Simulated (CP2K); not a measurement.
Runs of CP2K 2026.2 on InAs. The structure is hexagonal, space group P6_3mc (No. 186). The conventional cell has a = 4.311 Å, b = 4.311 Å, c = 7.089 Å, α = 90.00°, β = 90.00°, γ = 120.00°. In (site symmetry 3m) has 4 As at 2.64 to 2.65 Å as nearest neighbours. As (site symmetry 3m) is surrounded by 4 In at 2.64 to 2.65 Å. Measurements of this composition are mostly on another form, of space group No. 216.

```tsv
potentials or basis	gap on the mesh (eV)	pressure (GPa)	largest force (eV/Å)
GTH_POTENTIALS In GTH-PADE-q13, As GTH-PADE-q5; DZVP-MOLOPT-SR-GTH basis	none	0.9	-
POTENTIAL_UZH In GTH-SCAN-q13, As GTH-SCAN-q5; DZVP-MOLOPT-SR-GTH basis	none	2.1	0.01
GTH_POTENTIALS In GTH-PBE-q13, As GTH-PBE-q5; DZVP-MOLOPT-SR-GTH basis	none	(a)	0.01
GTH_POTENTIALS In GTH-BLYP-q13, As GTH-BLYP-q5; DZVP-MOLOPT-SR-GTH basis	none	2.2	0.01
POTENTIAL_UZH In GTH-PBE0-q13, As GTH-PBE0-q5; DZVP-MOLOPT-SR-GTH basis	none	(b)	0.01
```

Alike in all rows: task single point; level PBE; no spin polarisation; cell as given; k mesh 7 × 7 × 4; smearing fermi-dirac 0.05 eV.

Task: Estimate the missing entries.

Result: (a) 2.6; (b) 3.1.

Caveats: the basis of atomic orbitals isn't converged, which shifts pressures, moduli and gaps; the potentials were made for another functional, which shifts forces and pressure (some runs).

A k mesh can miss the band edges, and the runs leave out spin-orbit coupling on As, In.

A gap of «none» marks a metal or a gap under the smearing width.

Time and hardware: 5 timed runs behind this (PBE single point; inputs of 4 atoms) took 52 s of wall time each, on one thread of Arm Neoverse V2. Launch command: `OMP_NUM_THREADS=1 cp2k.psmp -i inas_scf.inp -o inas_scf.out`. The hosts were shared with other jobs.
